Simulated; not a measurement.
V:

```
CELL_PARAMETERS angstrom
2.60429 0.00000 0.00000
-1.30215 2.25538 0.00000
0.00000 0.00000 4.72334
ATOMIC_POSITIONS crystal
V 0.33333 0.66667 0.25000
V 0.66667 0.33333 0.75000
```

This isn't the form of V at room conditions, which is bcc.

Base run:

- Program: an electronic-structure code
- Functional: r2SCAN
- Potentials or basis: all-electron LAPW, scalar-relativistic
- Cutoff: 262 eV
- Density cutoff: 1047 eV
- Basis error allowed: 0.001 eV/atom
- k mesh: 12 × 12 × 6
- Occupations: fermi-dirac, width 0.05 eV
- Spin: collinear spin, ferromagnetic start
- Starting moments: [2.0, 2.0] μB

Its results: pressure -3.2 GPa; net moment 0.00 μB per cell.

**Question.** The run is repeated on the same cell with these changes: functional from r2SCAN to PBEsol; hubbard terms from none to V d U = 2 eV. What comes out?

**Answer.** Pressure -2.8 GPa; net moment 1.29 μB per cell; site moments V +0.58 μB.

Several settings changed at once, so the effect can't be laid on one alone.

Caveats: the magnetic state may not be the lowest (some runs); U is the effective U less J, on atomic orbitals that reach past the spheres (some runs); the U is typed as a test and isn't derived for this compound (some runs).

Not every run made on this cell is shown here.

Run times: of two timed runs behind this (inputs of 2 atoms), the shorter took 17 s of wall time and the longer 28 s, on 2 threads of AMD EPYC 9R45 (Zen 5) or Arm Neoverse V1. For example: r2SCAN band structure, 17 s. The hosts were shared, and the program was a development build.
